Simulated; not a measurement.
**BP: the gap under strain, fitted and tested**

Plane-wave DFT, PBE, scalar-relativistic PAW potentials, cutoff 420 eV, no spin-orbit coupling; no spin polarisation. BP in space group P6_3mc, a structure that wasn't matched to a measured phase. Strain along c alone; the other axes held, atoms relaxed (conventional cell); Kohn–Sham gaps sought over the whole zone.

```csv
strain (%),space group,gap (eV)
-3.0,P6_3mc,0.960
-2.0,P6_3mc,?
-1.0,P6_3mc,1.075
+0.0,P6_3mc,1.076
+1.0,P6_3mc,1.082
+2.0,P6_3mc,1.093
+3.0,P6_3mc,1.110
```

Problem. Fit the given gaps and predict the missing one.

Solution. Next to zero the slopes are +1 meV per % on the compressed side and +6 on the stretched side. No break shows at zero, so all given rows go into a parabola: E_g = 1.079 +0.0219 ε -0.00506 ε² eV (ε in %; scatter 13 meV). At -2.0 % this gives 1.015 eV; the run gave 1.041 eV, 26 meV away. The fit is poor: the slope drops sharply between -2.0 and -1.0 %, the mark of another band or valley taking over an edge, which one smooth curve can't follow.

Cost: about 1.3 core-minutes for the runs cited, on Intel Xeon Platinum 8488C (Sapphire Rapids) (shared hosts).

This wurtzite form isn't the usual stable structure of the compound.